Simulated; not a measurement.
All numbers below come from DFT PBE, scalar-relativistic, plane waves, PAW. All cells share a 420 eV cutoff and Γ-centred k meshes spaced at most about 0.3 Å⁻¹ (about 0.25 or finer for metals, 2π included). No spin polarisation in the final relaxations.

Temperature and zero-point effects are left out.

Two forms of Te₃Pt₂ were relaxed alike.

A.

```
CELL_PARAMETERS angstrom
3.38167 1.95241 3.31032
-3.38167 1.95241 3.31032
0.00000 -3.90481 3.31032
ATOMIC_POSITIONS crystal
Te 0.20234 0.50000 0.79766
Te 0.79766 0.20234 0.50000
Te 0.50000 0.79766 0.20234
Pt 0.30181 0.30181 0.30181
Pt 0.69819 0.69819 0.69819
```

B.

```
CELL_PARAMETERS angstrom
4.58506 -5.10051 0.00000
4.58506 5.10051 0.00000
0.00000 0.00000 2.99775
ATOMIC_POSITIONS crystal
Te 0.85400 0.14600 0.00000
Te 0.14600 0.85400 0.00000
Te 0.50000 0.50000 0.00000
Pt 0.00000 0.50000 0.00000
Pt 0.50000 0.00000 0.00000
```

Question: Which would you expect to be lower, and how large is the difference?

Answer: A is lower, by 0.34 eV/atom. A has space group R32 (No. 155), 26.2 Å³/atom and no gap on its mesh; B has space group Cmmm (No. 65), 28.0 Å³/atom and no gap. Counting Te atoms around Pt (those within 1.25 times the shortest such distance or 1.15 times the sum of covalent radii), A has Pt 6 and B has Pt 2. B holds Te–Te chains (shortest 2.98 Å); in A the shortest Te–Te distance is 3.34 Å, near bonding range too. The denser one is the lower, and pressure would at first widen the difference. In A, Te is surrounded by 4 Pt at 2.74–2.82 Å; Pt has 6 Te at 2.74–2.82 Å. In B, Te on a site of symmetry m2m is surrounded by 2 Pt at 2.53 Å, 3 Te at 2.98–3.00 Å and 1 Te at 3.61 Å; Te on a site of symmetry mmm has 2 Te at 3.00 Å, 4 Pt at 3.43 Å and 2 Te at 3.61 Å; Pt is surrounded by 2 Te at 2.53 Å, 2 Pt at 3.00 Å and 2 Te at 3.43 Å. Both come from invented guesses. A third cell relaxed alike, in R-3m (a cell as deposited in COD), lies 273 meV/atom below the lower of the two.

These runs have no spin–orbit coupling, which can matter for Pt and Te. Cells relaxed within their symmetry can be saddle points.

The 0.34 eV/atom preference for A most likely reflects its fuller Pt–Te bonding. Each Pt has six Te neighbours at 2.74–2.82 Å, letting its d states mix with Te p states in a connected network. B has only two short Pt–Te bonds per Pt, at 2.53 Å. Such low coordination suits a nearly filled d shell better than the more oxidised Pt usual in tellurides. The Te–Te and Pt–Pt contacts near 3.00 Å in B are longer than normal single bonds and evidently do not make up for the missing Pt–Te interactions.

A is nevertheless not the ground state at this composition, since the R-3m cell lies another 273 meV/atom lower. The known rhombohedral telluride is layered and combines octahedrally coordinated Pt with Pt–Pt bonding; if the deposited cell is that phase, this combination probably accounts for its advantage. The comparison therefore ranks two hypothetical arrangements, and does not show whether any of the three cells is stable against separation into neighbouring Pt–Te compounds.

Cost: 3 of the runs behind this (PBE cell relaxation; inputs of 5 to 10 atoms) took 4.4 to 26 min of wall time each, on 1 to 4 threads of Intel Xeon at 2.5 GHz (Skylake/Cascade Lake). Launch command of the longest: `dft run input.yaml --threads 4 --pin off --max-ram 8192MiB --backend cpu --events-out ev --progress --plain --runs-dir out`. The hosts were shared, so the times are rough. The program was a development build.
